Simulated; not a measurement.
SiBr4: gradients before and after relaxing the atoms

Start: an entry of the Crystallography Open Database (COD; perhaps a calculated or model structure), atoms as given.

```cif
data_SiBr4
_symmetry_space_group_name_H-M 'P2_1/c'
_symmetry_Int_Tables_number 14
_cell_length_a 10.1319
_cell_length_b 6.7002
_cell_length_c 10.2389
_cell_angle_alpha 90.000
_cell_angle_beta 102.665
_cell_angle_gamma 90.000
loop_
_atom_site_label
_atom_site_type_symbol
_atom_site_symmetry_multiplicity
_atom_site_Wyckoff_symbol
_atom_site_fract_x
_atom_site_fract_y
_atom_site_fract_z
Si Si 4 e 0.2458 0.5798 0.6408
Br5 Br 4 e 0.1916 0.8864 0.5830
Br9 Br 4 e 0.2945 0.4212 0.4722
Br13 Br 4 e 0.0764 0.4339 0.7004
Br17 Br 4 e 0.4205 0.5778 0.8077
```

One atom of each set is listed.

All values are calculated (DFT, PBE, plane waves and PAW, scalar-relativistic, 420 eV cutoff, Γ-centred 3×4×3 k-points, Fermi–Dirac smearing 0.02 eV), not measured.

The largest force at the start is 0.61 eV/Å. Relaxing the ions at fixed cell moves them by 0.100 Å at most (atom 14, Br) and 0.081 Å rms. End positions:

Si (0.2514, 0.5750, 0.6409)
Br5 (0.1925, 0.8864, 0.5855)
Br9 (0.3027, 0.4198, 0.4685)
Br13 (0.0807, 0.4205, 0.6996)
Br17 (0.4287, 0.5720, 0.8104)

```tsv
site	moved (Å)	first shell before	first shell after	V_zz before (10²¹ V/m²)	η before
Si	0.065	4 Br at 2.17 Å	4 Br at 2.21 Å	-0.021	0.80
Br5	0.025	1 Si at 2.17 Å	1 Si at 2.21 Å	47.9	0.01
Br9	0.099	1 Si at 2.17 Å	1 Si at 2.21 Å	48.1	0.02
Br13	0.100	1 Si at 2.17 Å	1 Si at 2.21 Å	47.8	0.01
Br17	0.091	1 Si at 2.17 Å	1 Si at 2.21 Å	48.2	0.02
```

(1) What are V_zz and η after the relaxation?

Answers

(1) 

```
site  V_zz after  η after  change of V_zz
  Si       0.052     0.80               –
 Br5        50.6     0.01           +2.68
 Br9        50.8     0.02           +2.64
Br13        50.3     0.02           +2.51
Br17        50.8     0.03           +2.59
```

The largest change of V_zz along a kept axis is on Br5, from 47.9 to 50.6. In per cent, |V_zz| changes by +5 to +6 on Br (all sites that start above 0.5). On Si the largest principal value lies along another axis in the second run, so the two V_zz can't be compared directly.

Of two timed runs behind this (inputs of 20 atoms), the shorter took 1.8 min of wall time and the longer 7.5 min, on one thread of Arm Neoverse V1. Launch command: `dft run input.yaml --threads 1 --pin off --max-ram 3072MiB --backend cpu --events-out ev --progress --plain --runs-dir out`. The hosts were shared with other jobs. The program was a development build.
